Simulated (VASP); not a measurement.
The system is HgS.

```xyz
2
Lattice="0.0000 2.9259 2.9259 2.9259 0.0000 2.9259 2.9259 2.9259 0.0000" Properties=species:S:1:pos:R:3 pbc="T T T"
Hg    0.0000    0.0000    0.0000
S     4.3888    4.3888    4.3888
```

Measurements of this composition are mostly on another form, of space group No. 152.

Base run:

| Item | Value |
| --- | --- |
| Program | VASP 6.6.1 |
| Functional | SCAN |
| Potentials or basis | VASP PAW PBE potentials, release 64 (Hg, S) |
| Cutoff | 520 eV |
| k mesh | 8 × 8 × 8 |
| Occupations | fermi-dirac, width 0.05 eV |
| Spin | no spin polarisation |

Its results: pressure 1.7 GPa.

**Question.** After a change of settings the same cell gave: pressure 1.0 GPa. Which change was it?
A. functional from SCAN to r2SCAN
B. functional from SCAN to SCAN0; k mesh from 8 × 8 × 8 to 4 × 4 × 4
C. functional from SCAN to rSCAN; further incar settings from ALGO = Normal; EDIFF = 1e-07 to ALGO = Normal; EDIFF = 1e-07; NBANDS = 16

**Answer.** B.

Caveats: some runs use coarse meshes; the PAW data sets were made with another functional, which shifts forces and pressure a little.

Runs at the PBE level aren't shown here.

Timing: 4 timed runs behind this (inputs of 2 atoms) took 2.2 to 19 min of wall time each, on one MPI rank of AMD EPYC 9R45 (Zen 5) or Intel Xeon 6975P-C (Granite Rapids). Of these: r2SCAN band structure, 2.2 min; SCAN0 band structure, 19 min. The times give a sense of scale, and aren't a controlled comparison. The hosts were shared, so the times are rough.
